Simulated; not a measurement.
# CoCu$_{2}$GeS$_{4}$: does the functional change the magnetic order?

```yaml
crystal:
  lattice:
    - [-5.29570, 5.29570, 10.47090]
    - [2.64785, -2.64785, 5.23545]
    - [2.64785, 2.64785, -5.23545]
  atoms:
    - { symbol: Co, position: [0.00000, 0.00000, 0.00000] }
    - { symbol: Cu, position: [0.37500, 0.25000, 0.50000] }
    - { symbol: Cu, position: [0.12500, 0.75000, 0.50000] }
    - { symbol: Ge, position: [0.25000, 0.50000, 0.00000] }
    - { symbol: S, position: [0.19350, 0.38700, 0.51000] }
    - { symbol: S, position: [0.30650, 0.12300, 0.00000] }
    - { symbol: S, position: [0.43850, 0.87700, 0.49000] }
    - { symbol: S, position: [0.06150, 0.61300, 0.00000] }
    - { symbol: Co, position: [0.50000, 0.00000, 0.00000] }
    - { symbol: Cu, position: [0.87500, 0.25000, 0.50000] }
    - { symbol: Cu, position: [0.62500, 0.75000, 0.50000] }
    - { symbol: Ge, position: [0.75000, 0.50000, 0.00000] }
    - { symbol: S, position: [0.69350, 0.38700, 0.51000] }
    - { symbol: S, position: [0.80650, 0.12300, 0.00000] }
    - { symbol: S, position: [0.93850, 0.87700, 0.49000] }
    - { symbol: S, position: [0.56150, 0.61300, 0.00000] }
```

The same starts (parallel, antiparallel patterns that fit this cell, and no moments) were run with plane-wave PAW DFT (atoms fixed, collinear spin, no spin-orbit coupling; 3×6×6 Γ-centred mesh, fermi-dirac occupations of width 0.050 eV) at these levels: PBE, 420 eV; PBE with U_eff = 3.3 eV on Co d (all-electron-ortho-atomic projectors), 420 eV; r2SCAN, 500 eV.

Question: Which order does each level favour, and how strongly?

Answer: The runs give, at zero smearing:

```json
{"level": "PBE", "lowest state": "antiparallel, compensated", "mean moment on Co (μB)": "2.09", "parallel less best compensated antiparallel (meV per Co)": "+49", "gain over no moments (meV per Co)": "830"}
{"level": "PBE + U", "lowest state": "antiparallel, compensated", "mean moment on Co (μB)": "2.36", "parallel less best compensated antiparallel (meV per Co)": "+18", "gain over no moments (meV per Co)": "2035"}
{"level": "r2SCAN", "lowest state": "antiparallel, compensated", "mean moment on Co (μB)": "2.32", "parallel less best compensated antiparallel (meV per Co)": "+22", "gain over no moments (meV per Co)": "1664"}
```

Site moments are taken in small spheres that don't touch (radius about 0.4 of the atom's shortest bond), so those of the magnetic atoms read low. All levels favour antiparallel moments: the difference runs from +18 to +49 meV per Co. The moment grows from 2.09 μB under PBE to 2.36 μB under PBE + U.

The cell is that of a Crystallography Open Database entry, unchanged but doubled along one cell vector so that moments can oppose.

Caveats: only orders that fit this cell were tried, so the true order may need a larger cell or canted moments; atoms and cell are held at the entry's values; differences under about 5 meV per magnetic atom weren't tested against a denser mesh or another U, and are taken as unresolved; the U is a value in common use, not computed for this crystal; the state without moments isn't the paramagnet, so the last column is no ordering energy, and a U inflates it.
